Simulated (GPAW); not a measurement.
# YN (Fm-3m) in GPAW: settings compared, part 2 of 3

GPAW 26.7.0. The steps go on from the part before.

## 5. Equation of state, r2SCAN

run.py

```python
from ase import Atoms
from ase.eos import EquationOfState
from ase.io import Trajectory
from ase.units import GPa
from gpaw import GPAW, PW

atoms = Atoms(['Y', 'N'],
              cell=[[0.0, 2.4385, 2.4385],
                    [2.4385, 0.0, 2.4385],
                    [2.4385, 2.4385, 0.0]],
              scaled_positions=[[0.0, 0.0, 0.0],
                                [0.5, 0.5, 0.5]],
              pbc=True)

traj = Trajectory('eos.traj', 'w')
volumes, energies = [], []
for x in [0.94, 0.96, 0.98, 1.0, 1.02, 1.04, 1.06]:
    a = atoms.copy()
    a.set_cell(atoms.cell * x**(1 / 3), scale_atoms=True)
    calc = GPAW(mode=PW(800),
                xc='MGGA_X_R2SCAN+MGGA_C_R2SCAN',
                kpts={'size': (9, 9, 9), 'gamma': True},
                occupations={'name': 'fermi-dirac', 'width': 0.05},
                nbands=18,
                convergence={'density': 1e-05, 'energy': 1e-05},
                maxiter=150,
                txt=f'eos-{x:.2f}.txt')
    a.calc = calc
    energies.append(a.get_potential_energy(force_consistent=True))
    volumes.append(a.get_volume())
    p = -a.get_stress()[:3].mean() / GPa
    calc.write(f'eos-{x:.2f}.gpw')
    traj.write(a)
    print(f'{x:.2f} {volumes[-1]:10.4f} A^3 {energies[-1]:14.6f} eV {p:9.3f} GPa', flush=True)

v0, e0, B = EquationOfState(volumes, energies, eos='birchmurnaghan').fit()
print(f'V0 = {v0:.4f} A^3, E0 = {e0:.6f} eV, B0 = {B / GPa:.2f} GPa')
```

Potentials or basis: GPAW PAW data sets (gpaw-data 1.2.1), pw.

Command:

```
$ OMP_NUM_THREADS=1 python run.py
```

Log:

```text
__  _  _
 | _ |_)|_||  |
 |__||  | ||/\| - 26.7.0

Input parameters:
  mode=PW(ecut=800.0),
  convergence={'density': 1e-05, 'energy': 1e-05},
  kpts=MonkhorstPack(size=(9, 9, 9), gamma=True),
  maxiter=150,
  nbands=18,
  occupations=Occupations(name='fermi-dirac', width=0.05),
  xc=XC(name='MGGA_X_R2SCAN+MGGA_C_R2SCAN')

Diagonalizing LCAO Hamiltonian
Converting LCAO to pw mode

               N

       Y

Atoms  # Å, Bohr magnetons
|   | symbol |        x |        y |        z |    initial magnetic moments |
|---|--------|----------|----------|----------|-----------------------------|
| 0 |      Y | 0.000000 | 0.000000 | 0.000000 | ( 0.0000,  0.0000,  0.0000) |
| 1 |      N | 2.388721 | 2.388721 | 2.388721 | ( 0.0000,  0.0000,  0.0000) |

Unit cell  # Å
| periodic |        x |        y |        z |  lengths |    angles |
|----------|----------|----------|----------|----------|-----------|
|      yes | 0.000000 | 2.388721 | 2.388721 | 3.378161 | 60.000000 |
|      yes | 2.388721 | 0.000000 | 2.388721 | 3.378161 | 60.000000 |
|      yes | 2.388721 | 2.388721 | 0.000000 | 3.378161 | 60.000000 |

Number of symmetries: 48
Symmetry operations  # r_c * U_cc + t_c -> r_c
|    | kind |            matrix            |
|----|------|------------------------------|
|  0 |  σ   |  1, 0, 0,  1, 0,-1,  1,-1, 0 |
|  1 |  C2  |  1, 0, 0,  1,-1, 0,  1, 0,-1 |
|  2 |  E   |  1, 0, 0,  0, 1, 0,  0, 0, 1 |
|  3 |  σ   |  1, 0, 0,  0, 0, 1,  0, 1, 0 |
|  4 |  C4  |  1, 0,-1,  1, 0, 0,  1,-1, 0 |
|  5 |  S6  |  1, 0,-1,  1,-1, 0,  1, 0, 0 |
|  6 |  σ   |  1, 0,-1,  0, 1,-1,  0, 0,-1 |
|  7 |  C3  |  1, 0,-1,  0, 0,-1,  0, 1,-1 |
|  8 |  S6  |  1,-1, 0,  1, 0, 0,  1, 0,-1 |
|  9 |  C4  |  1,-1, 0,  1, 0,-1,  1, 0, 0 |
| 10 |  C3  |  1,-1, 0,  0,-1, 1,  0,-1, 0 |
| 11 |  σ   |  1,-1, 0,  0,-1, 0,  0,-1, 1 |
| 12 |  σ   |  0, 1, 0,  1, 0, 0,  0, 0, 1 |
| 13 |  C4  |  0, 1, 0,  0, 1,-1, -1, 1, 0 |
| 14 |  C3  |  0, 1, 0,  0, 0, 1,  1, 0, 0 |
| 15 |  S6  |  0, 1, 0, -1, 1, 0,  0, 1,-1 |
| 16 |  C2  |  0, 1,-1,  1, 0,-1,  0, 0,-1 |
| 17 |  σ   |  0, 1,-1,  0, 1, 0, -1, 1, 0 |
| 18 |  S4  |  0, 1,-1,  0, 0,-1,  1, 0,-1 |
| 19 |  C4  |  0, 1,-1, -1, 1, 0,  0, 1, 0 |
| 20 |  C3  |  0, 0, 1,  1, 0, 0,  0, 1, 0 |
| 21 |  σ   |  0, 0, 1,  0, 1, 0,  1, 0, 0 |
| 22 |  S6  |  0, 0, 1,  0,-1, 1, -1, 0, 1 |
| 23 |  C4  |  0, 0, 1, -1, 0, 1,  0,-1, 1 |
| 24 |  S4  |  0, 0,-1,  1, 0,-1,  0, 1,-1 |
| 25 |  C3  |  0, 0,-1,  0, 1,-1,  1, 0,-1 |
| 26 |  C2  |  0, 0,-1,  0,-1, 0, -1, 0, 0 |
| 27 |  S6  |  0, 0,-1, -1, 0, 0,  0,-1, 0 |
| 28 |  S4  |  0,-1, 1,  1,-1, 0,  0,-1, 0 |
| 29 |  C4  |  0,-1, 1,  0, 0, 1, -1, 0, 1 |
| 30 |  C2  |  0,-1, 1,  0,-1, 0,  1,-1, 0 |
| 31 |  σ   |  0,-1, 1, -1, 0, 1,  0, 0, 1 |
| 32 |  C3  |  0,-1, 0,  1,-1, 0,  0,-1, 1 |
| 33 |  S6  |  0,-1, 0,  0, 0,-1, -1, 0, 0 |
| 34 |  S4  |  0,-1, 0,  0,-1, 1,  1,-1, 0 |
| 35 |  C2  |  0,-1, 0, -1, 0, 0,  0, 0,-1 |
| 36 |  C2  | -1, 1, 0,  0, 1, 0,  0, 1,-1 |
| 37 |  S6  | -1, 1, 0,  0, 1,-1,  0, 1, 0 |
| 38 |  S4  | -1, 1, 0, -1, 0, 1, -1, 0, 0 |
| 39 |  C3  | -1, 1, 0, -1, 0, 0, -1, 0, 1 |
| 40 |  S6  | -1, 0, 1,  0, 0, 1,  0,-1, 1 |
| 41 |  C2  | -1, 0, 1,  0,-1, 1,  0, 0, 1 |
| 42 |  C3  | -1, 0, 1, -1, 1, 0, -1, 0, 0 |
| 43 |  S4  | -1, 0, 1, -1, 0, 0, -1, 1, 0 |
| 44 |  C2  | -1, 0, 0,  0, 0,-1,  0,-1, 0 |
| 45 |  i   | -1, 0, 0,  0,-1, 0,  0, 0,-1 |
| 46 |  σ   | -1, 0, 0, -1, 1, 0, -1, 0, 1 |
| 47 |  C2  | -1, 0, 0, -1, 0, 1, -1, 1, 0 |

BZ-sampling:
  Number of BZ points: 729
  Number of IBZ points: 35

  Monkhorst-Pack size: [9, 9, 9]
  Monkhorst-Pack shift: [0, 0, 0]

K-points  # in reciprocal-cell coordinates
|     |                                coordinates |     weight |
|-----|--------------------------------------------|------------|
|   0 | (  0.00000000,   0.00000000,   0.00000000) | 0.00137174 |
|   1 | (  0.11111111,   0.11111111,   0.00000000) | 0.00823045 |
|   2 | (  0.11111111,   0.11111111,   0.11111111) | 0.01097394 |
|   3 | (  0.22222222,   0.11111111,   0.11111111) | 0.01646091 |
|   4 | (  0.22222222,   0.22222222,   0.00000000) | 0.00823045 |
|   5 | (  0.22222222,   0.22222222,   0.11111111) | 0.03292181 |
|   6 | (  0.22222222,   0.22222222,   0.22222222) | 0.01097394 |
|   7 | (  0.33333333,   0.22222222,   0.11111111) | 0.03292181 |
|   8 | (  0.33333333,   0.22222222,   0.22222222) | 0.03292181 |
|   9 | (  0.33333333,   0.33333333,  -0.33333333) | 0.01646091 |
| ... |                                            |            |
|  34 | (  0.44444444,   0.44444444,   0.44444444) | 0.01097394 |

Plane wave coefficients: 1420
Cutoff: 800.0 eV

Spin-components: 1 (collinear spins)
Bands:           18
Projectors:      11
Spin-degeneracy: 2
Datatype:        complex128

Parallelization:
  kpt:    1
  domain: 1
  band:   1

Density:
  Valence electrons: 16.0
  Components: 1
  Grid points: [24 24 24]
  Charge: 0.0  # |e|

Potential:
  Grid points: [24 24 24]

species:
  Y:
    name:    Yttrium
    Z:       39.0
    valence: 11
    core:    28
    charge:  0.0  # [|e|]
    compensation charges:
      type: gauss
      rc: 0.40  # [Å]
      lmax: 2
    cutoffs:
      filter: 2.39  # [Å]
      core: 1.70  # [Å]
    projectors
    | kind |    occ | energy [eV] | rcut [Å] |
    |------|--------|-------------|----------|
    |   4s |  2.000 |     -47.973 |    1.328 |
    |   5s |  2.000 |      -4.101 |    1.328 |
    |   4p |  6.000 |     -27.921 |    1.318 |
    |   5p |  0.000 |      -1.441 |    1.318 |
    |   4d |  1.000 |      -2.517 |    1.286 |
    |    d |        |      24.695 |    1.286 |

    Using partial waves for Y as LCAO basis

  N:
    name:    Nitrogen
    Z:       7.0
    valence: 5
    core:    2
    charge:  0.0  # [|e|]
    compensation charges:
      type: gauss
      rc: 0.18  # [Å]
      lmax: 2
    cutoffs:
      filter: 1.11  # [Å]
      core: 0.96  # [Å]
    projectors
    | kind |    occ | energy [eV] | rcut [Å] |
    |------|--------|-------------|----------|
    |   2s |  2.000 |     -18.583 |    0.603 |
    |   2p |  3.000 |      -7.089 |    0.529 |
    |    s |        |       8.629 |    0.603 |
    |    p |        |      20.123 |    0.529 |
    |    d |        |       0.000 |    0.577 |

    Using partial waves for N as LCAO basis

Reference energy: -93573.105437  # eV

eigensolver:
  PPCG
  Converge bands: occupied
  niter=2

density mixing:
  MSR1-Mixer
  Pratt-step length: 0.05
  Maximum mixing coefficient: 0.75
  Old densities: 10
  SVD Regularization: 0.005
  Good broyden scale: 1.0
  Trust region scale: 1.0
  Backstep threshold: 4.0
  History deletion threshold: 6.0
  Fourier metric: weight=20.0, sigma=0.015

occupation numbers:
  Fermi-Dirac:
    width: 0.0500  # eV

poisson solver:
  ecut: 6400.0  # eV

xc functional:
  name: MGGA_X_R2SCAN+MGGA_C_R2SCAN with 2 nearest neighbor stencil

convergence criteria:
- Maximum integral of absolute [dens]ity change: 1e-05 electrons / valence electron
- Maximum [total energy] change in last 3 cyles: 1e-05 eV / valence electron
- Maximum integral of absolute [eigenst]ate change: 4e-08 eV^2 / valence electron
maximum number of iterations: 150

SCF iterations
|iter     | |      energy | eigst |  dens |
|---------|-|-------------|-------|-------|
|iter:   1| |  -36.045776 | -0.16 |       |
|iter:   2| |  -30.235257 | -1.39 | -0.82 |
|iter:   3| |  -29.665203 | -0.74 | -0.86 |
|iter:   4| |  -28.960327 | -1.35 | -1.08 |
|iter:   5| |  -28.959758 | -2.48 | -1.64 |
|iter:   6| |  -28.951195 | -3.15 | -1.92 |
|iter:   7| |  -28.951089 | -4.63 | -2.73 |
|iter:   8| |  -28.951092c| -6.52 | -3.78 |
|iter:   9| |  -28.951092c| -7.60c| -4.14 |
|iter:  10| |  -28.951092c| -8.09c| -5.02c|

Converged in 10 steps
Energy contributions relative to reference atoms: (reference = -93573.105437)

Energy contributions:
  Kinetic:          19.984486
  Coulomb:         -18.148411
  Zero:             -0.349549
  External:          0.000000
  Xc:              -30.437599
  Entropy:          -0.000039
  Spinorbit:         0.000000
  ----------------------------
  Free energy:     -28.951112
  Extrapolated:    -28.951092

dipole moment: (-17.792622, -17.792622, -17.792622)  # |e|*Ang

Fermi level: 9.291
Eigenvalues  # (at kpt = [0.000, 0.000, 0.000])
| band index |      eig [eV] | occ [0-2] |
|------------|---------------|-----------|
|          0 |       -32.880 |     2.000 |
|          1 |       -11.812 |     2.000 |
|          2 |       -11.812 |     2.000 |
|          3 |       -11.812 |     2.000 |
|          4 |        -4.769 |     2.000 |
|          5 |         9.044 |     1.986 |
[... 8 lines left out ...]
|         14 |        21.010 |     0.000 |
|         15 |        34.456 |     0.000 |
|        ... |               |           |
|         17 |        34.456 |     0.000 |

Gap: 0.526 eV
Transition (v -> c):
  (s=0, k=0, n=7, [0.00, 0.00, 0.00]) -> (s=0, k=30, n=8, [0.44, 0.44, 0.00])
Direct/indirect transitions are different
Direct gap: 0.879 eV
Transition at: (s=0, k=30, n=7, [0.44, 0.44, 0.00])

Stress tensor  # eV/Ang^3
|         x |         y |         z |
|-----------|-----------|-----------|
| -0.084593 | -0.000000 |  0.000000 |
| -0.000000 | -0.084593 | -0.000000 |
|  0.000000 | -0.000000 | -0.084593 |

# Writing to eos-0.94.gpw (mode='')
```

Results:

| Quantity | Value |
| --- | --- |
| Equilibrium volume | 14.64 Å³/atom (rough: see the caveat) |
| Bulk modulus | 169 GPa (rough) |

Energy against volume, from the lowest point:
| volume (Å³/atom) | energy (meV/atom) |
| --- | --- |
| 13.630 | 40.59 |
| 13.920 | 19.48 |
| 14.210 | 6.20 |
| 14.500 | 0.00 |
| 14.790 | 0.08 |
| 15.080 | 5.94 |
| 15.370 | 17.03 |

Caveat: the PAW data sets were made with another functional, which shifts forces and pressure a little.

(Part 2 of 3 ends here.)
